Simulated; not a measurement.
**PbO2, one structure, two calculations**

Cell: an entry of the Crystallography Open Database (COD), taken as it stands.

Space group Pbcn (No. 60); a = 4.9470, b = 5.9510, c = 5.4970 Å.

| site | Wyckoff | site symmetry | x | y | z |
| --- | --- | --- | --- | --- | --- |
| Pb | 4c | .2. | 0.0000 | 0.1780 | 0.2500 |
| O | 8d | 1 | 0.2760 | 0.4100 | 0.4250 |

One atom of each set is listed.

First run. Computed with an electronic-structure code: DFT, PBE, plane waves and PAW, scalar-relativistic, 420 eV cutoff, Γ-centred 5×4×4 k-points, Fermi–Dirac smearing 0.02 eV.

```
site  V_zz (10²¹ V/m²)     η
  Pb             -5.94  0.42
   O            -11.90  0.36
```

Second run. The same atoms and settings, except that the mesh is 7×6×6 and the Fermi–Dirac smearing is 0.05 eV.

Problem. Given the first result, estimate the second.

Solution. 

| site | V_zz | η | change of V_zz |
| --- | --- | --- | --- |
| Pb | -5.94 | 0.43 | 0.00 |
| O | -11.87 | 0.36 | +0.03 |

No V_zz moves by more than 0.03.

The largest force is 1.0 eV/Å, so the atoms aren't at the calculated equilibrium and relaxing them would move these values. Spin–orbit coupling is left out, which by the program's warning shifts gradients at and beside heavy atoms such as Pb by some per cent, and by up to a factor of two. Semilocal functionals make gaps too small and can close them, so the real compound need not be a metal.
For the first run: At this cell the PBE pressure is 10 GPa, so with PBE the cell would grow if it were relaxed.
For the second run: At this cell the PBE pressure is 10 GPa, so with PBE the cell would grow if it were relaxed. The entry's cell may itself be off.

Of two timed runs behind this (inputs of 12 atoms), the shorter took 26 s of wall time and the longer 61 s, on one thread of Intel Xeon Platinum 8259CL (Skylake/Cascade Lake). Launch command: `dft run input.yaml --threads 1 --pin off --max-ram 2560MiB --backend cpu --events-out ev --progress --plain --runs-dir out`. The hosts were shared, and the program was a development build.
